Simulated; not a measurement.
# Se: the effect of functional

The system is Se.

```xyz
3
Lattice="4.3662 0.0000 0.0000 -2.1831 3.7812 0.0000 0.0000 0.0000 4.9536" Properties=species:S:1:pos:R:3 pbc="T T T"
Se    1.6910    2.9289    0.0000
Se   -0.4921    0.8523    3.3024
Se    0.9841    0.0000    1.6512
```

Alike in all runs:

* Program: an electronic-structure code
* Task: band structure
* Potentials or basis: all-electron LAPW, scalar-relativistic
* Cutoff: 299 eV (chosen from the basis error)
* Basis error allowed: 0.002 eV/atom
* k mesh: 7 × 7 × 6
* Occupations: fermi-dirac, width 0.05 eV
* Spin: no spin polarisation

```tsv
functional	gap on the mesh (eV)	pressure (GPa)	largest force (eV/Å)
LDA	1.10	-1.3	0.21
PBEsol	1.14	0.2	0.28
r2SCAN	?	?	?
```

**Question.** What does the run with functional r2SCAN give?

**Answer.** gap on the mesh 1.47 eV; pressure 1.4 GPa; largest force 0.06 eV/Å.

Caveats: the mesh misses the band edges, which the band path finds closer together.

Wall-clock times with 3 atoms in the input: LDA band structure, 50 s; PBEsol band structure, 55 s; r2SCAN band structure, 62 s. They ran on 2 threads of AMD EPYC 7R43 (Zen 3). Each time covers all that its run computed. The hosts were shared with other jobs. The program was a development build.
